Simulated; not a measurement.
## BeTe: how the free axis answers a strain

BeTe, P6_3mc, a = 3.990 Å, c = 6.586 Å. This isn't the usual stable structure of the compound. The program: PBE, PAW, 420 eV, Γ-centred 12×12×4 mesh on 4 atoms, Gaussian smearing 0.02 eV; no spin polarisation. Series: uniaxial strain along c, with a, b and atoms relaxed; x is the strain in per cent. y is the change of a in per cent of 3.990 Å.

| x (%) | y (%) |
| --- | --- |
| -3.0 | ? |
| -2.0 | 0.29 |
| -1.0 | 0.14 |
| 0.0 | 0.00 |
| 1.0 | -0.13 |
| 2.0 | -0.27 |
| 3.0 | -0.38 |

Q: Fit y = c1 x + c2 x² to the other rows, say what c1 measures, and predict the missing y.

A: Least squares on the rows shown. y = −0.1381 x + 0.003462 x². So −c1 = 0.138 is Poisson's ratio for this pair of axes. At x = -3.0 the fit asked for gives 0.45 %. The run gave 0.46 %, so the fit is 0.01 % too low, a small miss on the scale of the series.

Cost: 7 runs of about 17 core-minutes in all, on Arm Neoverse N1 (shared hosts).